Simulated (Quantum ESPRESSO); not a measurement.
Wanted: the native input for a Quantum ESPRESSO 7.5 run.

```yaml
Task: band structure
Functional: r2SCAN
Potentials_or_basis: SG15 PBE 1.2
Cutoff: 1197 eV
Density_cutoff: 4789 eV
k_mesh: 7 × 7 × 7
Occupations: fermi-dirac, width 0.05 eV
Spin: no spin polarisation
Symmetry: off
Mixing_beta: 0.5
Most_SCF_iterations: 120
SCF_threshold: 1e-08 Ry
```

The system is BaC2.

```
CELL_PARAMETERS angstrom
-2.20352 2.20352 3.63449
2.20352 -2.20352 3.63449
2.20352 2.20352 -3.63449
ATOMIC_POSITIONS crystal
Ba 0.00000 0.00000 0.00000
C 0.41299 0.41299 0.00000
C 0.58701 0.58701 0.00000
```

The cell comes from a database or a generator and needn't be the stable form of this composition.

The input as run:

pw.in

```
&CONTROL
  calculation = 'scf'
  prefix = 'pwscf'
  outdir = './tmp'
  pseudo_dir = './pseudo'
  tprnfor = .true.
  tstress = .true.
  disk_io = 'low'
/
&SYSTEM
  ibrav = 0
  celldm(1) = 8
  nat = 3
  ntyp = 2
  ecutwfc = 88
  nbnd = 15
  input_dft = 'r2scan'
  occupations = 'smearing'
  smearing = 'fd'
  degauss = 0.00367493
  nosym = .true.
/
&ELECTRONS
  conv_thr = 1d-08
  electron_maxstep = 120
  mixing_beta = 0.5
/
ATOMIC_SPECIES
Ba   137.3270 Ba_ONCV_PBE-1.2.upf
C     12.0110 C_ONCV_PBE-1.2.upf
CELL_PARAMETERS alat
 -0.5205063999827   0.5205063999827   0.8585245464837
  0.5205063999827  -0.5205063999827   0.8585245464837
  0.5205063999827   0.5205063999827  -0.8585245464837
ATOMIC_POSITIONS crystal
Ba     0.0000000000    0.0000000000    0.0000000000
C      0.4129920000    0.4129920000    0.0000000000
C      0.5870080000    0.5870080000    0.0000000000
K_POINTS automatic
7 7 7 0 0 0
```

bands.in

```
&CONTROL
  calculation = 'bands'
  prefix = 'pwscf'
  outdir = './tmp'
  pseudo_dir = './pseudo'
  disk_io = 'low'
  verbosity = 'high'
/
&SYSTEM
  ibrav = 0
  celldm(1) = 8
  nat = 3
  ntyp = 2
  ecutwfc = 88
  nbnd = 15
  input_dft = 'r2scan'
  occupations = 'smearing'
  smearing = 'fd'
  degauss = 0.00367493
  nosym = .true.
/
&ELECTRONS
  conv_thr = 1d-08
  electron_maxstep = 120
  mixing_beta = 0.5
  diago_full_acc = .true.
  startingwfc = 'random'
/
ATOMIC_SPECIES
Ba   137.3270 Ba_ONCV_PBE-1.2.upf
C     12.0110 C_ONCV_PBE-1.2.upf
CELL_PARAMETERS alat
 -0.5205063999827   0.5205063999827   0.8585245464837
  0.5205063999827  -0.5205063999827   0.8585245464837
  0.5205063999827   0.5205063999827  -0.8585245464837
ATOMIC_POSITIONS crystal
Ba     0.0000000000    0.0000000000    0.0000000000
C      0.4129920000    0.4129920000    0.0000000000
C      0.5870080000    0.5870080000    0.0000000000
K_POINTS crystal
60
 0.0000000000  0.0000000000  0.0000000000 1
 0.0000000000  0.0000000000  0.0625000000 1
 0.0000000000  0.0000000000  0.1250000000 1
 0.0000000000  0.0000000000  0.1875000000 1
 0.0000000000  0.0000000000  0.2500000000 1
 0.0000000000  0.0000000000  0.3125000000 1
 0.0000000000  0.0000000000  0.3750000000 1
 0.0000000000  0.0000000000  0.4375000000 1
 0.0000000000  0.0000000000  0.5000000000 1
-0.0918939083  0.0918939083  0.5000000000 1
-0.1837878166  0.1837878166  0.5000000000 1
-0.2364898472  0.2364898472  0.4472979694 1
-0.2891918777  0.2891918777  0.3945959389 1
-0.3418939083  0.3418939083  0.3418939083 1
-0.2991571698  0.2991571698  0.2991571698 1
-0.2564204312  0.2564204312  0.2564204312 1
-0.2136836927  0.2136836927  0.2136836927 1
-0.1709469542  0.1709469542  0.1709469542 1
-0.1282102156  0.1282102156  0.1282102156 1
-0.0854734771  0.0854734771  0.0854734771 1
-0.0427367385  0.0427367385  0.0427367385 1
 0.0000000000  0.0000000000  0.0000000000 1
 0.0714285714  0.0714285714 -0.0714285714 1
 0.1428571429  0.1428571429 -0.1428571429 1
 0.2142857143  0.2142857143 -0.2142857143 1
 0.2857142857  0.2857142857 -0.2857142857 1
 0.3571428571  0.3571428571 -0.3571428571 1
 0.4285714286  0.4285714286 -0.4285714286 1
 0.5000000000  0.5000000000 -0.5000000000 1
 0.4472979694  0.5527020306 -0.4472979694 1
 0.3945959389  0.6054040611 -0.3945959389 1
 0.3418939083  0.6581060917 -0.3418939083 1
 0.2564204312  0.6185795688 -0.2564204312 1
 0.1709469542  0.5790530458 -0.1709469542 1
 0.0854734771  0.5395265229 -0.0854734771 1
 0.0000000000  0.5000000000  0.0000000000 1
 0.0357142857  0.4642857143  0.0357142857 1
 0.0714285714  0.4285714286  0.0714285714 1
 0.1071428571  0.3928571429  0.1071428571 1
 0.1428571429  0.3571428571  0.1428571429 1
 0.1785714286  0.3214285714  0.1785714286 1
 0.2142857143  0.2857142857  0.2142857143 1
 0.2500000000  0.2500000000  0.2500000000 1
 0.3000000000  0.3000000000  0.1632424367 1
 0.3500000000  0.3500000000  0.0764848734 1
 0.4000000000  0.4000000000 -0.0102726900 1
 0.4500000000  0.4500000000 -0.0970302533 1
 0.5000000000  0.5000000000 -0.1837878166 1
 0.5000000000  0.5000000000 -0.2289609857 1
 0.5000000000  0.5000000000 -0.2741341547 1
 0.5000000000  0.5000000000 -0.3193073238 1
 0.5000000000  0.5000000000 -0.3644804928 1
 0.5000000000  0.5000000000 -0.4096536619 1
 0.5000000000  0.5000000000 -0.4548268309 1
 0.5000000000  0.5000000000 -0.5000000000 1
 0.0000000000  0.0000000000  0.5000000000 1
 0.0625000000  0.0625000000  0.4375000000 1
 0.1250000000  0.1250000000  0.3750000000 1
 0.1875000000  0.1875000000  0.3125000000 1
 0.2500000000  0.2500000000  0.2500000000 1
```

Potentials or basis: SG15 PBE 1.2.

Launch:

```sh
$ OMP_NUM_THREADS=1 mpirun -n 4 pw.x -nk 4 -in pw.in > pw.out
$ OMP_NUM_THREADS=1 mpirun -n 4 pw.x -nk 4 -in bands.in > bands.out
```

Results of the run:

The pressure is -1.5 GPa, the largest force is 0.756 eV/Å and the band gap on the k mesh is 2.05 eV, indirect (least direct gap 2.76 eV). The band gap along the path is 2.00 eV, indirect (least direct gap 2.67 eV).

Caveat: the potentials were made for another functional, which shifts forces and pressure; spin-orbit coupling is left out, which moves the levels of the heavy elements.

Wall time 18 min on 4 MPI ranks on Arm Neoverse N1, with other jobs on the host, peak memory 0.84 GiB a rank.
